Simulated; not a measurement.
# All-electron card of Ca$_{3}$GeN

```
CELL_PARAMETERS angstrom
4.75730 0.00000 0.00000
0.00000 4.75730 0.00000
0.00000 0.00000 4.75730
ATOMIC_POSITIONS crystal
Ca 0.00000 0.50000 0.50000
Ca 0.50000 0.00000 0.50000
Ca 0.50000 0.50000 0.00000
Ge 0.00000 0.00000 0.00000
N 0.50000 0.50000 0.50000
```

Atoms are numbered in the order listed.

Conventional cell: a = 4.757 Å, b = 4.757 Å, c = 4.757 Å, α = 90.00°, β = 90.00°, γ = 90.00°. Around Ca (atom 1) lie 2 N at 2.38 Å. Ge (atom 4) has 12 Ca at 3.36 Å as nearest neighbours. N (atom 5) has 6 Ca at 2.38 Å as nearest neighbours.

The cell is COD entry 1527231, as deposited and not checked against the literature; nothing was relaxed.

All numbers are computed: DFT, PBE, all-electron LAPW, scalar-relativistic; DFT, PBE, PAW with the program's default frozen-core files, scalar-relativistic.

For LAPW: a Γ-centred 5×5×5 k mesh, Fermi–Dirac smearing of 0.02 eV, basis error target 1 meV/atom, no spin polarisation. PAW takes a cutoff of 420 eV at this cell. The runs share mesh, smearing and spin set-up. Values come from LAPW unless marked.

* Band gap: none: with an odd electron count and no spin polarisation the bands can't all be full, a metal in this set-up (spin order or a larger cell could open a gap)
* Bader charges (from the PAW run): Ca1 +1.30, Ge4 -1.97, N5 -1.93 e
* Volume per atom: 21.53 Å³

(1) Löwdin charges (with 1.02 e of the cell spilling out of the atomic basis, so their sizes and signs hang on that basis): what does the calculation give?

(2) Density of states at the Fermi level (0.2 eV bin): what does the calculation give?

(3) Predict this quantity. Pressure at this cell.

## Answers

(1) Ca1 1.51, Ge4 -1.75, N5 -1.77 e.

(2) 3.78 states/eV per cell.

(3) 23.0 kbar.

Run times: two timed runs behind this (inputs of 5 atoms) took 18 s of wall time each, on 2 threads (processor not recorded). The program was a development build.
